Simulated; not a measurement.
## Convergence test, In2Bi

All numbers below come from DFT PBE, scalar-relativistic, plane waves, PAW.

```
In Bi
1.0
     5.61230    0.00000    0.00000
    -2.80615    4.86040    0.00000
     0.00000    0.00000    3.30841
In Bi
2 1
Direct
  0.66667 0.33333 0.50000
  0.33333 0.66667 0.50000
  0.00000 0.00000 0.00000
```

| Property | Result |
| --- | --- |
| plane-wave cutoff | 420 eV |
| Γ-centred k-mesh | 4×4×6 |
| spin treatment | unpolarised |

The atoms stay fixed while the smearing width on a coarse mesh is varied. ΔE is the energy extrapolated to zero smearing, less that of the reference run (9×9×12 Γ-centred mesh, Gaussian smearing 0.1 eV). The cell isn't necessarily relaxed at this level. Spin–orbit coupling is left out. Pressure is positive in compression.

| rule, width (eV) | ΔE (meV/atom) | ΔF, free energy (meV/atom) | P (GPa) |
| --- | --- | --- | --- |
| Gaussian 0.01 | 5.11 | 5.87 | 0.38 |
| Gaussian 0.05 | 5.07 | 5.57 | 0.38 |
| Gaussian 0.1 | 5.25 | 4.44 | 0.29 |
| Gaussian 0.2 | 4.65 | 0.12 | 0.16 |
| Gaussian 0.4 | 4.68 | -15.3 | -0.04 |

Timing: 5 timed runs behind this (PBE single point; inputs of 3 atoms) took 1.4 to 1.5 s of wall time each (median 1.4 s), on 2 threads (processor not recorded). The program was a development build.
